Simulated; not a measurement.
Runs of the program on BaO2. The structure is tetragonal, space group I4/mmm (No. 139). Conventional cell: a = 3.802 Å, b = 3.802 Å, c = 6.779 Å, α = 90.00°, β = 90.00°, γ = 90.00°. Ba (site symmetry 4/mmm) has 10 O at 2.65 to 2.79 Å as nearest neighbours. O (site symmetry 4mm) is surrounded by 1 O at 1.48 Å.

```tsv
task	level	cutoff (eV)	share of exact exchange	gap on the mesh (eV)	pressure (GPa)	largest force (eV/Å)
projected density of states	BLYP	420	-	2.46	7.1	0.51
projected density of states	PBE0	420	-	(d)	(c)	0.67
projected density of states	r2SCAN0	500	-	4.85	-0.8	0.77
single point	HSE06 form with a typed share of exact exchange	420	0.5	5.47	(b)	1.40
projected density of states	RPBE	420	-	2.41	6.3	(a)
```

Alike in all rows: potentials or basis built-in PAW; no spin polarisation; cell as given; k mesh 6 × 6 × 6; smearing fermi-dirac 0.05 eV.

Problem. Fill in the values left out.

Solution. (a) 0.25; (b) -2.5; (c) 0.1; (d) 4.57.

Caveats: spin-orbit coupling is left out, which moves the levels of the heavy elements; the PAW data sets come from PBE, with cores solved anew for the run's functional, which leaves a small shift of forces and pressure; the thresholds are loose for stress (some runs); forces of over 1 eV/Å show positions far from the minimum, so gaps and moduli don't describe the material at rest (some runs).

A k mesh can miss the band edges, and the runs leave out spin-orbit coupling on Ba.

Runs at the PBE level aren't shown here.

Timing: 5 timed runs behind this (inputs of 3 atoms) took 2.1 to 44 s of wall time each (median 31 s), on 2 threads of Arm Neoverse V2. Launch command: `dft run input.yaml --threads 2 --pin off --max-ram 5632MiB --backend cpu --events-out ev --progress --plain --runs-dir out`. The hosts were shared, and the program was a development build.
